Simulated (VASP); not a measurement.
# AlAs (F-43m) in VASP: a series of runs

One crystal, AlAs, is run at these levels: PBE; tasks: G0W0 quasiparticle levels.

All numbers are computed with VASP 6.6.1; they aren't measurements. Logs are shortened: lines on timing, memory, paths and dates and some standing lists are left out, and cuts for length are marked.

## 1. The crystal as given

Symmetry: F-43m, No. 216, cubic system. Conventional cell: a = 5.661 Å, b = 5.661 Å, c = 5.661 Å, α = 90.00°, β = 90.00°, γ = 90.00°. Around As (site symmetry -43m) lie 4 Al at 2.45 Å. Al (site symmetry -43m) is surrounded by 4 As at 2.45 Å.

## 2. G0W0 quasiparticle levels, PBE

POSCAR reads:

```
AlAs
1.0
    0.0000000000      2.8304000000      2.8304000000
    2.8304000000      0.0000000000      2.8304000000
    2.8304000000      2.8304000000      0.0000000000
As Al
1 1
Direct
    0.7500000000      0.7500000000      0.7500000000
    0.0000000000      0.0000000000      0.0000000000
```

INCAR.step1 reads:

```
  ALGO = Fast
  EDIFF = 1E-8
  ENCUT = 450
  GGA = PE
  ISMEAR = 0
  LASPH = True
  LCHARG = False
  LREAL = False
  LWAVE = True
  NELM = 80
  PREC = Accurate
  SIGMA = 0.01
```

INCAR.step2 reads:

```
  ALGO = Exact
  EDIFF = 1E-8
  ENCUT = 450
  GGA = PE
  ISMEAR = 0
  ISTART = 1
  LASPH = True
  LCHARG = False
  LOPTICS = True
  LREAL = False
  LWAVE = True
  NBANDS = 58
  NELM = 1
  PREC = Accurate
  SIGMA = 0.01
```

INCAR.step3 reads:

```
  ALGO = EVGW0
  EDIFF = 1E-8
  ENCUT = 450
  ENCUTGW = 150
  GGA = PE
  ISMEAR = 0
  ISTART = 1
  LASPH = True
  LCHARG = False
  LREAL = False
  LWAVE = False
  NBANDS = 58
  NBANDSGW = 12
  NELMGW = 1
  NOMEGA = 36
  PREC = Accurate
  PRECFOCK = Fast
  SIGMA = 0.01
```

KPOINTS reads:

```
k-points
0
Gamma
  3 3 3
```

Potentials or basis: VASP PAW PBE potentials, release 64 (As_GW, Al_GW).

Started as:

```
cat potpaw_PBE.64/As_GW/POTCAR potpaw_PBE.64/Al_GW/POTCAR > POTCAR
cp INCAR.step1 INCAR
mpirun -np 1 vasp_std > vasp.out
cp INCAR.step2 INCAR
mpirun -np 1 vasp_std > vasp.out
cp INCAR.step3 INCAR
mpirun -np 1 vasp_std > vasp.out
```

OUTCAR:

```text
EDIFF = 1E-8
   ENCUT = 450
   ENCUTGW = 150
   GGA = PE
   ISMEAR = 0
   ISTART = 1
   LASPH = True
   LREAL = False
   NELMGW = 1
   PREC = Accurate
   PRECFOCK = Fast

 Found      4 irreducible k-points:

 Following reciprocal coordinates:
            Coordinates               Weight
  0.000000  0.000000  0.000000      1.000000
  0.333333  0.000000  0.000000      8.000000
  0.333333  0.333333  0.000000      6.000000
 -0.333333  0.333333  0.000000     12.000000
   k-points           NKPTS =      4   k-points in BZ     NKDIM =     27   number of bands    NBANDS=     58
   number of dos      NEDOS =    301   number of ions     NIONS =      2
   total plane-waves  NPLWV =  21952
   dimension x,y,z NGX =    28 NGY =   28 NGZ =   28
   dimension x,y,z NGXF=    56 NGYF=   56 NGZF=   56
   ions per type =               1   1
   NGX,Y,Z   is equivalent  to a cutoff of  11.63, 11.63, 11.63 a.u.
   NGXF,Y,Z  is equivalent  to a cutoff of  23.26, 23.26, 23.26 a.u.
 SYSTEM =  unknown system
   PREC   = accura    normal or accurate (medium, high low for compatibility)
   ISTART =      1    job   : 0-new  1-cont  2-samecut
   ICHARG =      0    charge: 1-file 2-atom 10-const
   ISPIN  =      1    spin polarized calculation?
   LNONCOLLINEAR =      F non collinear calculations
   LSORBIT =      F    spin-orbit coupling
   LASPH  =      T    aspherical Exc in radial PAW
   ENCUT  =  450.0 eV  33.07 Ry    5.75 a.u.   6.92  6.92  6.92*2*pi/ulx,y,z
   NELM   =     60;   NELMIN=  2; NELMDL=  0     # of ELM steps
   EDIFF  = 0.1E-07   stopping-criterion for ELM
   LREAL  =      F    real-space projection
   EDIFFG = 0.1E-06   stopping-criterion for IOM
   NSW    =      0    number of steps for IOM
   IBRION =     -1    ionic relax: 0-MD 1-quasi-New 2-CG
   NFREE  =      0    steps in history (QN), initial steepest desc. (CG)
   ISIF   =      0    stress and relaxation
   ISYM   =      3    0-nonsym 1-usesym 2-fastsym
   POTIM  = 0.5000    time-step for ionic-motion
   TEBEG  =    0.0;   TEEND  =   0.0 temperature during run
   PSTRESS=    0.0 pullay stress
   NELECT =       8.0000    total number of electrons
   NUPDOWN=      -1.0000    fix difference up-down
   EMIN   =  10.00;   EMAX   =-10.00  energy-range for DOS
   EFERMI =   0.00;   METHOD = LEGACY
   ISMEAR =     0;   SIGMA  =   0.01  broadening in eV -4-tet -1-fermi 0-gaus
   EFERMI_NEDOS =   21; number of points for ismear=-14 and -15
   IALGO  =     38    algorithm
   IMIX   =      4    mixing-type and parameters
     AMIX     =   0.40;   BMIX     =  1.00
     AMIX_MAG =   1.60;   BMIX_MAG =  1.00
  volume/ion in A,a.u.               =      22.67       153.02
  Fermi-wavevector in a.u.,A,eV,Ry     =   0.918150  1.735052 11.469706  0.843000
  Thomas-Fermi vector in A             =   2.043199
   LORBIT       =      0    0 simple, 1 ext, 2 COOP (PROOUT), +10 PAW based schemes
   GGA     = PE    functional components
   LHFCALC =     T    Hartree Fock is set to
   PRECFOCK=fast      Normal, Fast or Accurate (Low or Medium for compatibility)
   ENCUT4O =  -1.0   cutoff for four orbital integrals eV
   NKREDX  =     1    reduce k-point grid by
   NKREDY  =     1    reduce k-point grid by
   NKREDZ  =     1    reduce k-point grid by
   AEXX    =    1.0000 exact exchange contribution
   HFSCREEN=    0.0000 screening length (either q_TF or 0.3 A-1)
   HFSCREENC=   0.0000 screening length for correlation (either q_TF or 0.3 A-1)
   ENCUTFOCK=  -1.0 apply spherical cutoff to Coloumb kernel
   IVDW    =     0    specifies the selected vdW correction
   LEPSILON=     F    determine dielectric tensor
   LRPA    =     F    only Hartree local field effects (RPA)
   LRPAFORCE           =     F    calculate RPA forces
   ENCUTGW             = 150.0    cutoff for response function in eV
   ENCUTGWSOFT         = 120.0    soft cutoff for Coulomb kernel in GW response function in eV
   ENCUTLF             =  -1.0    cutoff for local field effects
   NELMGW              =     1    number of iterations in solving QP/BSE equation
   NELMHF              =     1    number of iterations in the inner HF iteration
   NKREDLFX            =     1    NKREDLFY  =   1   NKREDLFZ  =   1
 non-spin polarized calculation
 Gauss-broadening in eV      SIGMA  =   0.01
  energy-cutoff  :      450.00
  volume of cell :       45.35
 maximum number of plane-waves:      1002
  NGX = 16; NGY = 16; NGZ = 16
   NGX = 13   NGY = 13   NGZ = 13
 maximum number of plane-waves:       194

 QP shifts <psi_nk| G(iteration)W_0 |psi_nk>: iteration 1
 for sc-GW calculations column KS-energies equals QP-energies in previous step
 and V_xc(KS)=  KS-energies - (<T + V_ion + V_H > + <T+V_H+V_ion>^1  + <V_x>^1)

 k-point   1 :       0.0000    0.0000    0.0000
  band No.  KS-energies  QP-energies   sigma(KS)   V_xc(KS)     V^pw_x(r,r')   Z            occupation Imag(sigma)

      1      -8.3335      -8.8373     -11.5854     -10.8836     -17.8583       0.7180       2.0000       1.2891
      2       3.5352       3.1316     -11.8189     -11.2966     -13.6193       0.7727       2.0000       0.0932
      3       3.5352       3.1316     -11.8189     -11.2966     -13.6193       0.7727       2.0000       0.0932
      4       3.5352       3.1316     -11.8189     -11.2966     -13.6193       0.7727       2.0000       0.0932
      5       5.5669       6.1398      -9.1761      -9.9194      -5.1830       0.7708       0.0000      -0.1094
      6       7.7457       8.0581      -8.7166      -9.1275      -4.4303       0.7603       0.0000      -0.1395
      7       7.7457       8.0581      -8.7166      -9.1275      -4.4303       0.7603       0.0000      -0.1395
      8       7.7457       8.0581      -8.7166      -9.1275      -4.4303       0.7603       0.0000      -0.1395
      9      12.3652      12.3795      -7.4201      -7.4384      -2.1530       0.7831       0.0000      -0.3760
     10      12.4762      12.8012      -8.6420      -9.0745      -3.6484       0.7513       0.0000      -0.2422
     11      12.4762      12.8012      -8.6420      -9.0745      -3.6484       0.7513       0.0000      -0.2422
     12      14.9039      14.9380      -7.5200      -7.5650      -1.9594       0.7567       0.0000      -0.5704

 k-point   2 :       0.3333    0.0000    0.0000
  band No.  KS-energies  QP-energies   sigma(KS)   V_xc(KS)     V^pw_x(r,r')   Z            occupation Imag(sigma)
[... 33 lines left out ...]
      1      -6.4707      -6.8005     -12.2092     -11.7396     -17.8755       0.7022       2.0000       0.8944
      2      -1.5717      -2.1396     -10.7544      -9.9715     -13.9439       0.7254       2.0000       0.2538
      3      -0.0239      -0.6126     -10.4449      -9.6573     -12.8616       0.7475       2.0000       0.1587
      4       1.9771       1.4886     -11.2949     -10.6486     -13.3800       0.7559       2.0000       0.1094
      5       6.0685       6.2422      -8.1197      -8.3442      -4.1209       0.7738       0.0000      -0.1108
      6       9.8457      10.1458      -9.0469      -9.4415      -4.5482       0.7604       0.0000      -0.2067
      7      10.7797      11.1270      -8.8551      -9.3165      -3.8466       0.7525       0.0000      -0.2746
      8      11.0997      11.4937      -9.0287      -9.5561      -3.9735       0.7470       0.0000      -0.2877
      9      11.4261      11.7518      -8.8339      -9.2668      -3.8189       0.7523       0.0000      -0.2821
     10      12.3724      12.6158      -8.5426      -8.8635      -3.5306       0.7581       0.0000      -0.2919
     11      17.8105      17.9390      -7.8506      -8.0199      -2.0343       0.7590       0.0000      -0.7278
     12      18.2421      18.3600      -7.9926      -8.1484      -2.0993       0.7567       0.0000      -0.7954
```

OUTCAR.step2:

```text
EDIFF = 1E-8
   ENCUT = 450
   GGA = PE
   ISMEAR = 0
[... 517 lines left out ...]
  --------------------------------------------------------------------------------------------------------------
     0.00000    23.47613    23.47613    23.47613    -0.00000    -0.00000     0.00000
     0.83240    25.40875    25.40875    25.40875    -0.00000    -0.00000     0.00000
     1.66480    37.35095    37.35095    37.35095    -0.00000    -0.00000     0.00000
     2.49720    33.12336    33.12336    33.12336    -0.00000    -0.00000     0.00000
     3.32960    -6.02317    -6.02317    -6.02317    -0.00000    -0.00000     0.00000
     4.16200   -39.31345   -39.31345   -39.31345     0.00000     0.00000    -0.00000
[... 92 lines left out ...]
    81.57528     0.94766     0.94766     0.94766     0.00000     0.00000    -0.00000
    82.40768     0.94874     0.94874     0.94874     0.00000     0.00000    -0.00000
```

Wall time 14 s (1 thread of Intel Xeon 6975P-C (Granite Rapids), shared host); peak memory 0.28 GiB.

The run converged, but some of its settings lie outside the range that counts as converged, so its numbers aren't taken as properties of the crystal.

Results:

```
Band gap on the k mesh, mean-field level : 1.92 eV, indirect (least direct gap 2.03 eV)
Quasiparticle gap                        : 2.45 eV
Least direct quasiparticle gap           : 3.01 eV
```

Caveat: the k mesh is coarse (spacing up to 0.64 Å⁻¹), so the values aren't converged; bands, screening cutoff and mesh are small and nothing is extrapolated, so the quasiparticle values aren't converged; an odd mesh through Γ misses points on the zone boundary, where band edges often lie.

(Part 1 of 3 ends here.)
